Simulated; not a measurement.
**LiH (Fm-3m): r²SCAN against PBEsol and LDA**

```
CELL_PARAMETERS angstrom
0.00000 2.00233 2.00233
2.00233 0.00000 2.00233
2.00233 2.00233 0.00000
ATOMIC_POSITIONS crystal
Li 0.00000 0.00000 0.00000
H 0.50000 0.50000 0.50000
```

This cell (8.03 Å³ an atom) was relaxed by PAW under r²SCAN, and each functional gets its own cell relaxed so. Quantity: elastic moduli (Hill averages, relaxed ions; θ_D from sound speeds over directions).

Runs: (1) r²SCAN, all-electron LAPW, scalar-relativistic; k mesh 10×10×10, strains of ±0.008, fixed occupations, basis error target 0.5 meV/atom. (2) PBEsol, all-electron LAPW, scalar-relativistic; k mesh 10×10×10, strains of ±0.005, fixed occupations, basis error target 0.5 meV/atom. (3) LDA, all-electron LAPW, scalar-relativistic; k mesh 10×10×10, strains of ±0.003, fixed occupations, basis error target 0.5 meV/atom.

Under r²SCAN: B = 36.3 GPa, G = 44.6 GPa, C11 = 83.9 GPa, C44 = 51.8 GPa, ν = 0.064, θ_D = 1189 K.

Which way does PBEsol move the volume, and by how much?

a = 3.981 Å, 7.89 Å³ an atom: 1.8 % smaller.

What does PBEsol give for these quantities?

```tsv
quantity	r²SCAN	PBEsol	change
B	36.3 GPa	36.9 GPa	+2 %
G	44.6 GPa	44.8 GPa	under 1 %
C11	83.9 GPa	90.1 GPa	+7 %
C44	51.8 GPa	48.4 GPa	-6 %
ν	0.064	0.068	+5 %
θ_D	1189 K	1192 K	under 1 %
```

Which way does LDA move the volume, and by how much?

a = 3.910 Å, 7.47 Å³ an atom: 6.9 % smaller.

What does LDA give for these quantities?

```csv
quantity,r²SCAN,LDA,change
B,36.3 GPa,40.5 GPa,+11 %
G,44.6 GPa,49.1 GPa,+10 %
C11,83.9 GPa,101 GPa,+21 %
C44,51.8 GPa,51.6 GPa,under 1 %
ν,0.064,0.068,+6 %
θ_D,1189 K,1237 K,+4 %
```

Wall time of the runs with 2 atoms in the input: PBEsol elastic-constant run, 13 s on one thread of Arm Neoverse V1; LDA elastic-constant run, 17 s on one thread of Intel Xeon Platinum 8488C (Sapphire Rapids); r2SCAN elastic-constant run, 33 s on one thread of Arm Neoverse V1. Launch command: `dft run input.yaml --threads 1 --pin off --max-ram 2560MiB --backend cpu --events-out ev --progress --plain --runs-dir out`. The times give a sense of scale, and aren't a controlled comparison. The hosts were shared, and the program was a development build.
